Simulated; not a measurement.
The system is TaRu.

```
Ta Ru
1.0
     3.05300    0.00000    0.00000
     0.00000    3.05300    0.00000
     0.00000    0.00000    3.38900
Ta Ru
1 1
Direct
  0.50000 0.50000 0.50000
  0.00000 0.00000 0.00000
```

```yaml
Program: an electronic-structure code
Task: relaxation of cell and atoms
Functional: PBEsol0
Potentials_or_basis: built-in PAW
Cutoff: "420 eV (not typed: the program's choice for these potentials)"
k_mesh: 5 × 5 × 4
Occupations: fermi-dirac, width 0.05 eV
Spin: no spin polarisation
```

At the start: volume 15.79 Å³/atom.

Q: How do energy, volume and symmetry change on relaxing?

A: It ends after 5 steps and the volume is 15.33 Å³/atom (-2.9 %); space group P4/mmm (No. 123, to 0.05 Å).

Step by step:
```tsv
step	energy change (eV)	largest force (eV/Å)	volume (Å³)
1	0.0000	0.0000	31.59
2	-0.0282	0.0000	30.74
3	-0.0297	0.0000	30.64
4	-0.0298	0.0000	30.67
5	-0.0294	0.0000	30.67
```

Final structure:
```yaml
crystal:
  lattice:
    - [3.00797, 0.00000, 0.00000]
    - [0.00000, 3.00797, 0.00000]
    - [0.00000, 0.00000, 3.38921]
  atoms:
    - { symbol: Ta, position: [0.50000, 0.50000, 0.50000] }
    - { symbol: Ru, position: [0.00000, 0.00000, 0.00000] }
```

Caveat: the k mesh is coarse (spacing up to 0.46 Å⁻¹), so the values aren't converged, least of all with exact exchange; the plane-wave basis is chosen anew once the cell has moved, so the energies of steps on either side of that aren't comparable; the PAW data sets come from PBE, with cores solved anew for the run's functional, which leaves a small shift of forces and pressure.

A run of the PBEsol0 cell relaxation behind this (2 atoms in its input) took 60 s of wall time on 2 threads of Arm Neoverse V2, with a peak memory of 0.83 GiB. The command was `dft run input.yaml --threads 2 --pin off --max-ram 5632MiB --backend cpu --events-out ev --progress --plain --runs-dir out`. The host was shared with other jobs. The program was a development build.
